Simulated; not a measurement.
# Ga2O3: H on a O site, part 2 of 4

Aim: put H on a O site into a supercell of Ga2O3, relax it, and see where its spin, its levels and any extra charge sit.

DFT PBE, scalar-relativistic, plane waves, PAW. Earlier steps stand in the parts before.

## (3) Relaxing the defect cell


Input file input.yaml:

```yaml
crystal:
  lattice:
    - [0.0, -6.0742, -1.0e-06]
    - [4.721011, 1.51855, 5.630009]
    - [-7.492989, 1.51855, 5.630009]
  atoms:
    - { symbol: Ga, position: [0.19865, 0.4878, 0.3068] }
    - { symbol: Ga, position: [0.44865, 0.9878, 0.8068] }
    - { symbol: Ga, position: [0.69865, 0.4878, 0.3068] }
    - { symbol: Ga, position: [0.953643412, 0.99134824, 0.8085244568], spin: 0.5 }
    - { symbol: Ga, position: [0.05135, 0.0122, 0.1932] }
    - { symbol: Ga, position: [0.30135, 0.5122, 0.6932] }
    - { symbol: Ga, position: [0.55135, 0.0122, 0.1932] }
    - { symbol: Ga, position: [0.80135, 0.5122, 0.6932] }
    - { symbol: Ga, position: [0.078505, 0.81567, 0.49835] }
    - { symbol: Ga, position: [0.326105823, 0.3110035622, 0.9936565403], spin: 0.5 }
    - { symbol: Ga, position: [0.578505, 0.81567, 0.49835] }
    - { symbol: Ga, position: [0.8370132846, 0.3203507977, 0.999017124], spin: 0.5 }
    - { symbol: Ga, position: [0.171495, 0.68433, 0.00165] }
    - { symbol: Ga, position: [0.421495, 0.18433, 0.50165] }
    - { symbol: Ga, position: [0.671495, 0.68433, 0.00165] }
    - { symbol: Ga, position: [0.921495, 0.18433, 0.50165] }
    - { symbol: H, position: [0.0280217248, 0.2151473092, 0.8943981767], spin: 0.5 }
    - { symbol: O, position: [0.5331775565, 0.2249484473, 0.8905325408] }
    - { symbol: O, position: [0.27745, 0.7194, 0.3904] }
    - { symbol: O, position: [0.77745, 0.7194, 0.3904] }
    - { symbol: O, position: [0.2249924271, 0.2804571104, 0.612214631] }
    - { symbol: O, position: [0.7254237815, 0.2830637272, 0.6142090165] }
    - { symbol: O, position: [0.47255, 0.7806, 0.1096] }
    - { symbol: O, position: [0.97255, 0.7806, 0.1096] }
    - { symbol: O, position: [0.1325767276, 0.455796836, 0.1050435312] }
    - { symbol: O, position: [0.3908, 0.9549, 0.6083] }
    - { symbol: O, position: [0.6408, 0.4549, 0.1083] }
    - { symbol: O, position: [0.8897598895, 0.9561567099, 0.6132123741] }
    - { symbol: O, position: [0.1092, 0.0451, 0.3917] }
    - { symbol: O, position: [0.3523809605, 0.5332124033, 0.8936054993] }
    - { symbol: O, position: [0.6092, 0.0451, 0.3917] }
    - { symbol: O, position: [0.8591839094, 0.5484250612, 0.8898515651] }
    - { symbol: O, position: [0.06415, 0.6242, 0.6324] }
    - { symbol: O, position: [0.56415, 0.6242, 0.6324] }
    - { symbol: O, position: [0.3132967552, 0.1248366826, 0.1358162934] }
    - { symbol: O, position: [0.8154774766, 0.1242786148, 0.1325309175] }
    - { symbol: O, position: [0.1823737524, 0.8731191123, 0.8662660487] }
    - { symbol: O, position: [0.6821842606, 0.8754734341, 0.871262666] }
    - { symbol: O, position: [0.43585, 0.3758, 0.3676] }
    - { symbol: O, position: [0.93585, 0.3758, 0.3676] }
magnetization:
  spin_polarized: true
basis:
  ecutwfc: 420
  fft_grid_basis: typed
kpoints:
  mp_grid: { grid: [2, 2, 1] }
hamiltonian:
  xc: pbe
  pseudopotentials: { kind: paw }
scf:
  occupations: { method: gaussian, width: 0.05 }
output:
  forces: true
  stress: false
  eigenvalues: false
  bader: false
  write_density: false
  volumetric_format: npy
  populations: true
relax:
  adjacent_minimum: "off"
  max_steps: 25
  f_tol: 0.05
```

Command:

```
> dft run input.yaml --threads 4 --pin off --max-ram 10240MiB --backend cpu --events-out ev --progress --plain --runs-dir out
```

Output:

```text
settings of this run that can trade accuracy for cost: output.eigenvalues: false. Do not mix this run's numbers with those of runs without the same settings; the input reference describes each key
Warning: RAYON_NUM_THREADS=4 ignored (pool sized by the plan → 4); use --threads N
Engine: dft, x86_64-unknown-linux-gnu
Pseudopotentials: kind: paw
Pseudopotential: Ga, paw, valence charge 13, recommended cutoff 420 eV (normal), Ga.paw
Pseudopotential: H, paw, valence charge 1, recommended cutoff 420 eV (normal), H.paw
Pseudopotential: O, paw, valence charge 6, recommended cutoff 420 eV (normal), O.paw
Functional definition: PBE
  parameter kappa = 0.804
  parameter beta = 0.06672455060314922
  exchange = pbe_x(kappa = kappa, mu = beta*pi^2/3)
  correlation = pbe_c(beta = beta)
Crystal: 40 atoms, lattice volume = 417.692 Å³
Basis set: ecut = 420 eV, 8183 PW (Γ), exchange–correlation on 90×108×128 points (8 copies of the dense FFT grid, shifted against one another)
Bands: 215, of which v1, the nominal top of the filled ones, is band 174 counted from 1 (173 counted from 0)
Symmetry: 1 space group operations
Space group: P1 (ITA 1), of the structure as read, at distance tolerance 7.5e-5 Å
Magnetic group: BNS 1.1 (UNI 1), of the structure as read, at distance tolerance 7.5e-5 Å
k-points: 4
Non-local potential: Ga, projectors of the file, l = 0: 2, l = 1: 2, l = 2: 3, l = 3: 1
Non-local potential: H, projectors of the file, l = 0: 2, l = 1: 1
Non-local potential: O, projectors of the file, l = 0: 2, l = 1: 2, l = 2: 1
PAW form: soft (Blöchl's): semilocal exchange-correlation on the pseudo side does not see the compensation charge
PAW one-centre angular grid: Ga, 590 points (default); XC on 64 Gauss nodes
PAW one-centre angular grid: H, 110 points (default); XC on 64 Gauss nodes
PAW one-centre angular grid: O, 110 points (default); XC on 64 Gauss nodes
Initial density: superposition of atomic densities (chi_scale 0.1, normalization cell, long waves kept (reshape's long-wave potential 0.42 eV rms))
Starting moments: Σ|m| = 2 μB on 4 of 40 sites
Initial wavefunctions: pseudopotential atomic-orbital guess
Functional: x = pbe(κ = 0.804, μ = 0.2195149727645171), c = pbe(β = 0.06672455060314922)
SCF iter   1: F=—  HF=-73614.376928 eV  |F-HF|=—  |Δ(HF+E_count)|=         —  Δρ=6.49e-2 (↑5.11e-2 ↓6.49e-2)  dr2=2.65e1  dr2_m=1.69e0  M=0.802 μB ∫|m|=0.834 μB  β_m=0.30  ethr=3.10e-3  ⟨swp⟩=5.5  Hψ=5894  notcnv=0  defer=54
preconditioner: auto → Kerker (q_TF=auto, 2.645 Å⁻¹)  [metal: Δε(μ)=0.038 eV  Ē_g=18.836 eV  σ=0.050 eV  W_gap=0.40  n_scr=126 (ndim 8)  ℏωp=33.8 eV  f_vac=0.000  D(μ)=6.97/eV (n_scr^D=38)]
spin=Collinear: Kerker preconditioning applied to the charge; magnetization (m = ρ↑ − ρ↓) channel mixes plain (no charge-response kernel on spin).
SCF iter   2: F=—  HF=-73609.653073 eV  |F-HF|=—  |Δ(HF+E_count)|=    4.72e0  Δρ=4.43e-2 (↑3.44e-2 ↓4.43e-2)  dr2=1.28e1  dr2_m=8.41e-1  M=0.701 μB ∫|m|=0.735 μB  β_m=0.30  ethr=3.10e-3  ⟨swp⟩=3.0  Hψ=3271  notcnv=0  defer=284
preconditioner: auto → Resta (q_TF=auto, 2.645 Å⁻¹)  ε∞=4.4  [insulator: Δε(μ)=0.069 eV  Ē_g=18.477 eV  σ=0.050 eV  W_gap=0.53  n_scr=126 (ndim 8)  ℏωp=33.8 eV  f_vac=0.000  D(μ)=8.17/eV (n_scr^D=48)  ε∞_Penn≈4.4]
spin=Collinear: Resta preconditioning applied to the charge; magnetization (m = ρ↑ − ρ↓) channel mixes plain (no charge-response kernel on spin).
SCF iter   3: F=—  HF=-73605.610262 eV  |F-HF|=—  |Δ(HF+E_count)|=    4.04e0  Δρ=1.55e-2 (↑1.32e-2 ↓1.55e-2)  dr2=1.25e0  dr2_m=4.26e-1  M=0.471 μB ∫|m|=0.511 μB  β_m=0.30  ethr=3.10e-3  ⟨swp⟩=2.5  Hψ=2710  notcnv=0  defer=284
SCF iter   4: F=—  HF=-73605.329697 eV  |F-HF|=—  |Δ(HF+E_count)|=   2.81e-1  Δρ=9.05e-3 (↑9.05e-3 ↓7.81e-3)  dr2=1.35e-1  dr2_m=2.15e-1  M=0.323 μB ∫|m|=0.363 μB  β_m=0.30  ethr=3.61e-4  ⟨swp⟩=2.5  Hψ=3189  notcnv=0  defer=280
SCF iter   5: F=—  HF=-73605.401819 eV  |F-HF|=—  |Δ(HF+E_count)|=   7.21e-2  Δρ=6.88e-3 (↑6.88e-3 ↓5.51e-3)  dr2=8.05e-2  dr2_m=1.08e-1  M=0.274 μB ∫|m|=0.311 μB  β_m=0.30  ethr=3.88e-5  ⟨swp⟩=2.0  Hψ=2749  notcnv=0  defer=283
SCF iter   6: F=—  HF=-73605.455540 eV  |F-HF|=—  |Δ(HF+E_count)|=   5.37e-2  Δρ=3.86e-3 (↑3.86e-3 ↓3.82e-3)  dr2=1.16e-2  dr2_m=5.35e-2  M=0.296 μB ∫|m|=0.330 μB  β_m=0.30  ethr=2.32e-5  ⟨swp⟩=2.0  Hψ=2690  notcnv=0  defer=283
SCF iter   7: F=—  HF=-73605.458797 eV  |F-HF|=—  |Δ(HF+E_count)|=   3.26e-3  Δρ=2.70e-3 (↑2.70e-3 ↓2.66e-3)  dr2=1.25e-3  dr2_m=2.70e-2  M=0.249 μB ∫|m|=0.282 μB  β_m=0.30  ethr=3.34e-6  ⟨swp⟩=2.0  Hψ=2938  notcnv=0  defer=283
Mixer restart at iter 7: flushing history
spin-set hold released at iteration 7 (site moments contracting): the magnetisation degrees of freedom join the quasi-Newton model from the next iteration; the mixer history was flushed
SCF iter   8: F=—  HF=-73605.463133 eV  |F-HF|=—  |Δ(HF+E_count)|=   4.34e-3  Δρ=1.93e-3 (↑1.93e-3 ↓1.89e-3)  dr2=1.05e-3  dr2_m=1.37e-2  M=0.223 μB ∫|m|=0.254 μB  β_m=0.65  ethr=3.61e-7  ⟨swp⟩=2.4  Hψ=2853  notcnv=0  defer=283
SCF iter   9: F=—  HF=-73605.469774 eV  |F-HF|=—  |Δ(HF+E_count)|=   6.64e-3  Δρ=2.72e-4 (↑2.72e-4 ↓2.29e-4)  dr2=5.36e-4  dr2_m=1.47e-4  M=0.141 μB ∫|m|=0.165 μB  β_m=0.80  ethr=3.01e-7  ⟨swp⟩=3.0  Hψ=3271  notcnv=0  defer=283
SCF iter  10: F=—  HF=-73605.470085 eV  |F-HF|=—  |Δ(HF+E_count)|=   3.10e-4  Δρ=1.61e-4 (↑1.42e-4 ↓1.61e-4)  dr2=2.08e-4  dr2_m=4.92e-5  M=0.117 μB ∫|m|=0.136 μB  β_m=0.78  ethr=1.54e-7  ⟨swp⟩=2.0  Hψ=2859  notcnv=0  defer=283
SCF iter  11: F=—  HF=-73605.470148 eV  |F-HF|=—  |Δ(HF+E_count)|=   6.29e-5  Δρ=7.71e-5 (↑7.71e-5 ↓6.11e-5)  dr2=2.48e-5  dr2_m=1.28e-5  M=0.095 μB ∫|m|=0.108 μB  β_m=0.85  ethr=1.80e-8  ⟨swp⟩=2.0  Hψ=5730  notcnv=0
SCF iter  12: F=—  HF=-73605.470197 eV  |F-HF|=—  |Δ(HF+E_count)|=   4.88e-5  Δρ=5.38e-5 (↑4.23e-5 ↓5.38e-5)  dr2=1.00e-5  dr2_m=6.42e-6  M=0.079 μB ∫|m|=0.091 μB  β_m=0.89  ethr=7.16e-9  ⟨swp⟩=3.5  Hψ=4479  notcnv=0
SCF iter  13: F=—  HF=-73605.470223 eV  |F-HF|=—  |Δ(HF+E_count)|=   2.61e-5  Δρ=3.19e-5 (↑3.19e-5 ↓2.64e-5)  dr2=1.71e-6  dr2_m=2.76e-6  M=0.067 μB ∫|m|=0.077 μB  β_m=0.94  ethr=2.89e-9  ⟨swp⟩=3.0  Hψ=4365  notcnv=0
SCF iter  14: F=—  HF=-73605.470242 eV  |F-HF|=—  |Δ(HF+E_count)|=   1.93e-5  Δρ=1.75e-5 (↑1.66e-5 ↓1.75e-5)  dr2=8.31e-7  dr2_m=8.87e-7  M=0.053 μB ∫|m|=0.060 μB  β_m=0.97  ethr=4.94e-10  ⟨swp⟩=3.0  Hψ=4312  notcnv=0
SCF iter  15: F=—  HF=-73605.470247 eV  |F-HF|=—  |Δ(HF+E_count)|=   5.36e-6  Δρ=1.51e-5 (↑1.51e-5 ↓1.49e-5)  dr2=1.14e-6  dr2_m=5.30e-7  M=0.048 μB ∫|m|=0.054 μB  β_m=0.99  ethr=2.39e-10  ⟨swp⟩=3.0  Hψ=4134  notcnv=0
SCF iter  16: F=-73605.470254 eV  HF=-73605.470254 eV  |F-HF|=3.87e-7  |Δ(HF+E_count)|=   6.56e-6  Δρ=7.55e-6 (↑7.03e-6 ↓7.55e-6)  dr2=7.42e-8  dr2_m=1.88e-7  M=0.037 μB ∫|m|=0.041 μB  ethr=2.39e-10  ⟨swp⟩=3.0  Hψ=4283  notcnv=0
SCF 1 converged in 16 iterations: F = -73605.470254 eV  dr2 = 7.42e-8
relax step   1: F+E_penalty+E_count = -73605.47025426 eV  Δ(F+E_penalty+E_count) = +0.000e0 eV  max|allowed force component| = 1.479e0 eV/Å  Δτ_max = 0.0000 Å  (16 SCF iters, dr2 threshold 6.25e-5 eV, accepted)
[... 14 lines left out ...]
relax step   2: F+E_penalty+E_count = -73605.88791674 eV  Δ(F+E_penalty+E_count) = -4.177e-1 eV  max|allowed force component| = 7.195e-1 eV/Å  Δτ_max = 0.0817 Å  (6 SCF iters, dr2 threshold 1.00e-4 eV, accepted)
[... 10 lines left out ...]
relax step   3: F+E_penalty+E_count = -73606.04474869 eV  Δ(F+E_penalty+E_count) = -1.568e-1 eV  max|allowed force component| = 3.740e-1 eV/Å  Δτ_max = 0.1162 Å  (6 SCF iters, dr2 threshold 3.24e-5 eV, accepted)
[... 11 lines left out ...]
relax step   4: F+E_penalty+E_count = -73606.09728040 eV  Δ(F+E_penalty+E_count) = -5.253e-2 eV  max|allowed force component| = 1.201e-1 eV/Å  Δτ_max = 0.0733 Å  (6 SCF iters, dr2 threshold 3.31e-5 eV, accepted)
[... 11 lines left out ...]
relax step   5: F+E_penalty+E_count = -73606.10218142 eV  Δ(F+E_penalty+E_count) = -4.901e-3 eV  max|allowed force component| = 3.281e-2 eV/Å  Δτ_max = 0.0319 Å  (7 SCF iters, accepted)
SCF converged after 7 iterations
Magnetization: -0.0000 μB (173.5000 up, 173.5000 down)
Absolute magnetization: 0.0000 μB (∫|ρ↑−ρ↓|, with the PAW one-centre terms)
Spin contamination: 0.0000 ħ² per cell (⟨S²⟩ above its minimum at these occupations)
Per-site moments (μB) at R_I (Å): [(4.69130826297685e-9, 0.757682971933879), (2.254238118995269e-8, 0.7608785300687909), (2.185470540924367e-9, 0.7530715023654788), (-2.98519382613706e-8, 0.6780755873351121), (1.2551315364914897e-8, 0.7601349597542081), (-4.313893872182029e-9, 0.7585764425290865), (6.866801678485037e-9, 0.7598161666936321), (-4.6408038772774755e-9, 0.7587703395653045), (-1.6246671530498165e-8, 0.7966847208775681), (-1.7191334878182278e-8, 0.7868499589835303), (-1.8425339345574497e-8, 0.79993539334653), (-4.8036174372171934e-8, 0.7871297683706546), (2.04428299047578e-8, 0.7959057377399463), (-8.332126012318157e-9, 0.797182751822584), (3.047947526266235e-8, 0.792532032627245), (-3.687381763807776e-8, 0.7965618965640178), (1.4174878034176454e-6, 0.6780755873351121), (4.384677490679572e-8, 0.7628099761610878), (-3.41123032894129e-8, 0.757682971933879), (7.12304691405836e-8, 0.7530715023654788), (3.6772373043876184e-7, 0.7585764425290865), (2.822310725710732e-7, 0.7587703395653045), (-1.540939394428108e-8, 0.7598161666936321), (-2.5363593744989714e-8, 0.7601349597542081), (-3.8423206528041197e-7, 0.7881478339509), (4.082819556373482e-8, 0.7690045461947586), (-1.1868953934448524e-7, 0.7780281260070159), (1.1550858982503267e-6, 0.769027414755325), (3.616706164925438e-8, 0.7648896437528359), (-9.329153512940627e-9, 0.7755680009623827), (2.1836389573679936e-8, 0.7670549880117902), (1.1902650265554462e-7, 0.774224443143172), (1.8076977213778946e-8, 0.7601863241603675), (-2.2815518873899852e-8, 0.7586686140434777), (-2.073418743754236e-7, 0.7646010695095106), (-3.436945227099592e-7, 0.765410922287474), (-2.3100121705735439e-7, 0.7608785300687909), (-5.002975543455573e-7, 0.7619851551857623), (7.024275353277478e-9, 0.7594290889554485), (2.1003936184697576e-8, 0.7590019921328152)]
Free energy (F): -73606.102181 eV
Harris-Foulkes:  -73606.102181 eV  (|F-HF|=2.97e-8)
Internal energy: -73606.102181 eV  (E = F + TS)
E sigma→0 (E₀):  -73606.102181 eV
Entropy (-TS):   -0.000000 eV (-0.000 meV/atom)
Fermi energy:    11.723263 eV
--- Per-component energies (eV) ---
  E_band       = -400.349936
  E_kinetic    = 5928.504389
  E_local      = -36420.963905  (includes V_loc(G=0)·N_el)
  E_nonlocal   = 8029.182994
  E_hartree    = 16393.503047
  E_xc         = -2792.347574
  E_vxc        = -3087.243191  (∫ρ·V_xc dr)
  E_paw        = -35599.202119  (= ΣΔE_a)
  E_vpaw       = -7636.894125  (= ΣTr[D̂ρ^β])
  E_aug_tail   = 0.053897  (compensation charges beyond the density's cutoff)
  E_ewald      = -29144.832911
  E_smearing   = -0.000000  (= −TS)
  E_closure    = 0.000000  (closes the sum)
  Σ components = -73606.102181   (vs F -73606.102181, Δ=0.00e0)
--- Forces (eV/Å), atoms counted from 1 ---
  atom   1  Ga     0.00613186     0.00419125     0.02070867
  atom   2  Ga    -0.00294637     0.00597292    -0.00906624
  atom   3  Ga     0.00311618    -0.00239753     0.00821204
  atom   4  Ga     0.00511051    -0.00560337    -0.00745245
  atom   5  Ga     0.00322639    -0.00202913    -0.01522074
  atom   6  Ga     0.00523263    -0.00630456     0.00113020
  atom   7  Ga    -0.00787443     0.00694978    -0.00341386
  atom   8  Ga     0.00721152     0.00427584     0.00919936
  atom   9  Ga    -0.01624162     0.00261769    -0.01069706
  atom  10  Ga     0.00700303     0.00167076     0.00630018
  atom  11  Ga    -0.02004625    -0.00114651    -0.01159569
  atom  12  Ga     0.02103858     0.00016935     0.00531788
  atom  13  Ga     0.01776907     0.00435883    -0.01020390
  atom  14  Ga    -0.00350129     0.00158797     0.01701163
  atom  15  Ga     0.01721625    -0.00377404    -0.00755089
  atom  16  Ga    -0.00891197     0.00099667     0.00383908
  atom  17  H     -0.01250566     0.00786283     0.03282179
  atom  18  O     -0.01360177     0.00325158    -0.00798989
  atom  19  O      0.00525902     0.00266405    -0.00057728
  atom  20  O      0.00176084    -0.00292842    -0.01131162
  atom  21  O     -0.00466462     0.00228276    -0.00481576
  atom  22  O      0.00215963    -0.00294513     0.00045685
  atom  23  O      0.00281861    -0.00068111     0.01058357
  atom  24  O      0.00560013    -0.00095570     0.00574613
  atom  25  O     -0.02435647     0.00219396    -0.00858581
  atom  26  O     -0.00077058     0.00460835    -0.00392453
  atom  27  O     -0.02008942    -0.00697782     0.00829582
  atom  28  O      0.01014819    -0.00697995    -0.00741760
  atom  29  O      0.01396348    -0.00551253     0.00584927
  atom  30  O     -0.01767685     0.00974167    -0.00512736
  atom  31  O      0.00673685     0.00223601     0.00601193
  atom  32  O     -0.01536377    -0.01167809    -0.00425544
  atom  33  O      0.01191880    -0.00360194     0.00045128
  atom  34  O      0.00943857     0.00462376     0.00575605
  atom  35  O     -0.00122561     0.01074169     0.00473888
  atom  36  O      0.00434387    -0.01620173     0.00608478
  atom  37  O      0.00367285     0.00685136    -0.00693819
  atom  38  O     -0.00147969    -0.01039527     0.00140395
  atom  39  O     -0.00372718     0.00400400    -0.00985950
  atom  40  O      0.00403796    -0.00372665    -0.01357276
  max |Σ_I F_I| component: 3.43e-4 eV/Å
--- Relaxed structure (5 steps of the walk, 5 accepted, 0 SCFs on fresh bases) ---
  F+E_penalty+E_count = -73606.10218142 eV   max|allowed force component| = 3.281e-2 eV/Å
  atoms:
    - { symbol: Ga, position: [0.19980706814367, 0.4919071617589177, 0.30688789145652656] }
    - { symbol: Ga, position: [0.4501230761099814, 0.9900639163590161, 0.8064768822979401] }
    - { symbol: Ga, position: [0.7013091488148235, 0.49357266993793264, 0.31381247835367987] }
    - { symbol: Ga, position: [0.9501674989927031, 0.9923086678315697, 0.8055107714042805] }
    - { symbol: Ga, position: [0.05100133316062029, 0.006532936294411068, 0.1960902093200817] }
    - { symbol: Ga, position: [0.3010286643183483, 0.5131432575984439, 0.6916472848574738] }
    - { symbol: Ga, position: [0.549241873197373, 0.007972618137010265, 0.19350021142285617] }
    - { symbol: Ga, position: [0.8004169403714085, 0.51288101488895, 0.6926710729415276] }
    - { symbol: Ga, position: [0.07959186936409848, 0.819086055192655, 0.49760969127320653] }
    - { symbol: Ga, position: [0.3428998546637026, 0.3223499397859191, 1.007195824577959] }
    - { symbol: Ga, position: [0.5786104264290711, 0.8196684774442579, 0.4967934834763928] }
    - { symbol: Ga, position: [0.8211566727572605, 0.32310545900588533, 1.0096121765942443] }
    - { symbol: Ga, position: [0.17049088033330748, 0.6836765184958885, 8.059405860710855e-5] }
    - { symbol: Ga, position: [0.42232325763485523, 0.18580494789357802, 0.5049640459473761] }
    - { symbol: Ga, position: [0.6724910255843181, 0.6881012465726798, 0.003581979695495341] }
    - { symbol: Ga, position: [0.9221082611828401, 0.1852866098438614, 0.5028246292905224] }
    - { symbol: H, position: [0.022034315739936777, 0.20196500022268843, 0.8761203374094468] }
    - { symbol: O, position: [0.5297574075431613, 0.22422721537765333, 0.8892703305442162] }
    - { symbol: O, position: [0.2777177161474467, 0.7271760696072307, 0.3837301075375796] }
    - { symbol: O, position: [0.7785931792686908, 0.7303602178220027, 0.3835789725339563] }
    - { symbol: O, position: [0.22158065122602844, 0.27557820013716094, 0.6191575817395012] }
    - { symbol: O, position: [0.725211260087735, 0.2762547617366989, 0.6179348965300688] }
    - { symbol: O, position: [0.4692556633273078, 0.7728282734955577, 0.11481165683821842] }
    - { symbol: O, position: [0.9734279475149934, 0.7723695154399914, 0.11519234360077951] }
    - { symbol: O, position: [0.13611499807325553, 0.44098446578407946, 0.10483133884663942] }
    - { symbol: O, position: [0.39118396223414226, 0.9543710457179175, 0.6080461977794368] }
    - { symbol: O, position: [0.6406894127458314, 0.45530771408300785, 0.11321036142644277] }
    - { symbol: O, position: [0.8894993071661801, 0.953689338448106, 0.6072923313147701] }
    - { symbol: O, position: [0.11162345642165497, 0.05138936853125431, 0.392671413032754] }
    - { symbol: O, position: [0.3544177683297518, 0.5409833042195512, 0.892217470934509] }
    - { symbol: O, position: [0.6101686064456444, 0.05188809377609924, 0.3907417787784212] }
    - { symbol: O, position: [0.861893301017304, 0.5404768941068326, 0.8928952338923288] }
    - { symbol: O, position: [0.06264444102917, 0.6253310600147525, 0.6289891109804695] }
    - { symbol: O, position: [0.5633113514346351, 0.625190625568493, 0.6287720234304648] }
    - { symbol: O, position: [0.30862262690280845, 0.11920234296647125, 0.12542115082932825] }
    - { symbol: O, position: [0.8122517881267928, 0.11713306623730613, 0.12498064056527386] }
    - { symbol: O, position: [0.18653444612044387, 0.876945700369469, 0.8685631813386343] }
    - { symbol: O, position: [0.6875616087542777, 0.8756093190385904, 0.8683416818651579] }
    - { symbol: O, position: [0.435865037703674, 0.3770567012826401, 0.37118951611551176] }
    - { symbol: O, position: [0.9372236368807524, 0.37669825717546873, 0.36942249656791953] }
--- Löwdin populations: 40 sites ---
  site symbol       q [e]    m [muB]
     0     Ga     11.9825     0.0000
     1     Ga     11.9719     0.0000
     2     Ga     11.9745     0.0000
     3     Ga     12.1355    -0.0000
     4     Ga     11.9699     0.0000
     5     Ga     11.9831    -0.0000
     6     Ga     11.9681     0.0000
     7     Ga     11.9834    -0.0000
     8     Ga     11.9933    -0.0000
     9     Ga     12.0357    -0.0000
    10     Ga     11.9930    -0.0000
    11     Ga     12.0284    -0.0000
    12     Ga     11.9929     0.0000
    13     Ga     11.9915    -0.0000
    14     Ga     11.9963     0.0000
    15     Ga     11.9971    -0.0000
    16      H      1.1246     0.0000
    17      O      6.6495     0.0000
    18      O      6.6538    -0.0000
    19      O      6.6539     0.0000
    20      O      6.6636     0.0000
    21      O      6.6629     0.0000
    22      O      6.6531    -0.0000
    23      O      6.6530    -0.0000
    24      O      6.6219    -0.0000
    25      O      6.6318     0.0000
    26      O      6.6307    -0.0000
    27      O      6.6287     0.0000
    28      O      6.6325     0.0000
    29      O      6.6298    -0.0000
    30      O      6.6328     0.0000
    31      O      6.6298     0.0000
    32      O      6.6504     0.0000
    33      O      6.6492    -0.0000
    34      O      6.6497    -0.0000
    35      O      6.6490    -0.0000
    36      O      6.6487    -0.0000
    37      O      6.6465    -0.0000
    38      O      6.6495     0.0000
    39      O      6.6505     0.0000
  spilling = 0.003047 (of n_electrons = 347.000000)
settings of this run that can trade accuracy for cost: output.eigenvalues: false. Do not mix this run's numbers with those of runs without the same settings; the input reference describes each key
```

Wall time 74 s (4 threads of Intel Xeon Platinum 8259CL at 2.50GHz (Skylake/Cascade Lake), shared host); peak memory 2 GiB.

| step | energy from step 1 (eV) | largest force component (eV/Å) |
| --- | --- | --- |
| 1 | 0.000 | 1.479 |
| 2 | -0.418 | 0.720 |
| 3 | -0.574 | 0.374 |
| 4 | -0.627 | 0.120 |
| 5 | -0.632 | 0.033 |

(Continued in part 3 of 4.)
